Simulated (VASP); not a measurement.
# AlAs: band gap with a hybrid functional, by functional

AlAs, F-43m (no. 216), 2 atoms in the cell.

| Functional | Gap, path and mesh (eV) | Direct gap, path and mesh (eV) | Gap on the mesh (eV) | Direct gap at Γ (eV) | Time (s) |
|---|---|---|---|---|---|
| B1WC (libxc) | 2.15 | 2.91 | 2.15 | 2.91 | 122 |
| X3LYP (libxc) | 2.83 | 3.39 | 2.83 | 3.39 | 144 |
| mPW1PW (libxc) | 2.77 | 3.57 | 2.77 | 3.57 | 158 |

## Input of the first row

INCAR.step1:
```
PREC = Accurate ; ENCUT = 450
EDIFF = 1E-5 ; ISMEAR = 0
SIGMA = 0.02 ; LREAL = F
LASPH = T ; GGA_COMPAT = F
ALGO = Normal ; NELM = 150
ISIF = 2 ; LWAVE = T
LCHARG = F ; GGA = PE
NBANDS = 11 ; KPAR = 4
```

INCAR.step2, as INCAR.step1 but for:
```
- EDIFF = 1E-5
- LWAVE = T
- GGA = PE
+ EDIFF = 1E-6
+ LWAVE = F
+ ISTART = 1
+ GGA = LIBXC
+ LIBXC1 = HYB_GGA_XC_B1WC
+ LHFCALC = T
+ AEXX = 0.16
+ PRECFOCK = Fast
+ HFRCUT = -1
```

KPOINTS:
```
k-points
0
Gamma
  6 6 6
```

KPOINTS_OPT:
```
path GXWKGLUWLK,UX
6
line-mode
reciprocal
 0.0000000000  0.0000000000  0.0000000000  G
 0.5000000000  0.0000000000  0.5000000000  X

 0.5000000000  0.0000000000  0.5000000000  X
 0.5000000000  0.2500000000  0.7500000000  W

 0.5000000000  0.2500000000  0.7500000000  W
 0.3750000000  0.3750000000  0.7500000000  K

 0.3750000000  0.3750000000  0.7500000000  K
 0.0000000000  0.0000000000  0.0000000000  G

 0.0000000000  0.0000000000  0.0000000000  G
 0.5000000000  0.5000000000  0.5000000000  L

 0.5000000000  0.5000000000  0.5000000000  L
 0.6250000000  0.2500000000  0.6250000000  U

 0.6250000000  0.2500000000  0.6250000000  U
 0.5000000000  0.2500000000  0.7500000000  W

 0.5000000000  0.2500000000  0.7500000000  W
 0.5000000000  0.5000000000  0.5000000000  L

 0.5000000000  0.5000000000  0.5000000000  L
 0.3750000000  0.3750000000  0.7500000000  K

 0.6250000000  0.2500000000  0.6250000000  U
 0.5000000000  0.0000000000  0.5000000000  X
```

POSCAR:
```
AlAs
1.0
    0.0000000000      2.8304000000      2.8304000000
    2.8304000000      0.0000000000      2.8304000000
    2.8304000000      2.8304000000      0.0000000000
As Al
1 1
Direct
    0.7500000000      0.7500000000      0.7500000000
    0.0000000000      0.0000000000      0.0000000000
```

Commands (each step's output is kept before the next begins):
```
cat potpaw_PBE.64/As/POTCAR potpaw_PBE.64/Al/POTCAR > POTCAR
cp INCAR.step1 INCAR
mpirun -np 4 vasp_std > vasp.out
cp INCAR.step2 INCAR
mpirun -np 4 vasp_std > vasp.out
```

Changes of the last row against the first:
```
(step 2)
- LIBXC1 = HYB_GGA_XC_B1WC
- AEXX = 0.16
+ LIBXC1 = HYB_GGA_XC_MPW1PW
+ AEXX = 0.25
```

VASP 6.6.1 took 122 s on 4 cores (Intel Xeon Platinum 8488C (Sapphire Rapids)), a shared host.
